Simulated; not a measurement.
**Ca₄Al₆WO₁₆: field gradients at two levels of theory**

Cell: an entry of the Crystallography Open Database (COD), its atoms then relaxed with PBE in this cell.

Space group I-43m (No. 217); a = 9.2900 Å.

| site | Wyckoff | site symmetry | x | y | z |
| --- | --- | --- | --- | --- | --- |
| Ca | 8c | .3m | 0.2467 | 0.2467 | 0.2467 |
| Al | 12d | -4.. | 0.2500 | 0.5000 | 0.0000 |
| W | 2a | -43m | 0.0000 | 0.0000 | 0.0000 |
| O12 | 24g | ..m | 0.1517 | 0.4496 | 0.1517 |
| O24 | 8c | .3m | 0.3891 | 0.3891 | 0.3891 |

One atom of each set is listed; the run and its k-mesh use a cell of 27 atoms with edges of 8.05, 8.05, 8.05 Å.

First run. Computed with an electronic-structure code: DFT, PBE, plane waves and PAW, scalar-relativistic, 420 eV cutoff, Γ-centred 4×4×4 k-points, Fermi–Dirac smearing 0.02 eV.

```tsv
site	V_zz (10²¹ V/m²)	η
Ca	4.34	0.00
Al	0.99	0.00
O12	2.84	0.48
O24	1.32	0.00
```

Second run. The same atoms and settings, except that the functional is r2SCAN and the cutoff is 500 eV.

Question: Given the first result, estimate the second.

Answer: 

```tsv
site	V_zz	η	change of V_zz
Ca	4.41	0.00	+0.07
Al	0.99	0.00	0.00
O12	2.61	0.38	-0.23
O24	1.30	0.00	-0.02
```

The largest change of V_zz is on O12, from 2.84 to 2.61. In per cent, |V_zz| changes by +2 on Ca, 0 on Al, -8 to -2 on O (all sites that start above 0.5). Sites without a gradient aren't listed.

Without spin–orbit coupling the gradients at and beside W can be off by some per cent, at some sites by more. The database positions were far from equilibrium, so the relaxed structure may not be the compound's real one.
For the first run: At this cell the principal stresses reach 5 GPa in size with PBE, which can matter for small gradients.
For the second run: The largest force is 0.5 eV/Å, so the atoms aren't at the calculated equilibrium and relaxing them would move these values. With these PAW files V_zz is typically within 2 to 3 % of all-electron values, but misses above 10 % occur on Al.

Cost: of two timed runs behind this (inputs of 27 atoms), the shorter needed 47 s of wall time and the longer 90 s, on one thread of Intel Xeon Platinum 8559C (Emerald Rapids). Launch command: `dft run input.yaml --threads 1 --pin off --max-ram 3072MiB --backend cpu --events-out ev --progress --plain --runs-dir out`. The hosts were shared, so the times are rough. The program was a development build.
